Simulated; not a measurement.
## Calculated field gradients at the nuclei for Si₃Mo₅

The cell is an entry of the Crystallography Open Database (COD), ions relaxed with PBE at fixed cell.

Space group I4/mcm (No. 140); a = 9.6200, c = 4.9000 Å.

| site | Wyckoff | site symmetry | x | y | z |
| --- | --- | --- | --- | --- | --- |
| Si1 | 4a | 422 | 0.0000 | 0.0000 | 0.2500 |
| Si3 | 8h | m.2m | 0.6674 | 0.1674 | 0.5000 |
| Mo7 | 4b | -42m | 0.5000 | 0.0000 | 0.7500 |
| Mo9 | 16k | m.. | 0.0767 | 0.2240 | 0.0000 |

One atom of each set is listed; the run and its k-mesh use a cell of 16 atoms with edges of 7.23, 7.23, 7.23 Å.

The numbers come from a DFT calculation (PBE, plane waves and PAW, scalar-relativistic, 420 eV cutoff, Γ-centred 8×8×8 k-points, Fermi–Dirac smearing 0.05 eV).

Conventions: |V_zz| ≥ |V_yy| ≥ |V_xx|, η = (V_xx − V_yy)/V_zz, C_Q = eQV_zz/h. ν_Q = 3|C_Q|/[2I(2I − 1)].

95Mo: I = 5/2, Q = -22.00 mb. Quadrupole moments are those of Pyykkö's year-2017 table.

Task: What field gradients does the calculation give at each kind of site?

Result: 

```tsv
site	atoms	first shell	C_Q (MHz)	η	ν_Q (MHz)
Mo7	2	10 Mo at 2.45–3.02 Å, 4 Si at 2.59 Å	-0.890	0.00	0.133
Mo9	8	6 Si at 2.52–2.80 Å, 9 Mo at 2.71–3.22 Å	-2.46	0.76	0.370
```

An axis of threefold or higher order runs through Mo7, so V_zz lies along it and η is zero.

Si has no stable isotope with a ground-state quadrupole moment in the table, so these sites are left out.

At this cell the principal stresses reach 5 GPa in size with PBE, which can matter for small gradients. The run finds no gap above 0.1 eV (a metal, or nearly one), so the gradients can move by 10 % or more with the k-mesh. Without spin–orbit coupling (the program notes it for Mo) the gradients can shift by some per cent, and by up to a factor of two, as the program warns.

Cost: the run behind this (16 atoms in its input) needed 54 s of wall time on 4 threads of Intel Xeon Platinum 8375C (Ice Lake), with a peak memory of 1.6 GiB. Command: `dft run input.yaml --threads 4 --pin off --max-ram 8192MiB --backend cpu --events-out ev --progress --plain --runs-dir out`. The host was shared, and the program was a development build.
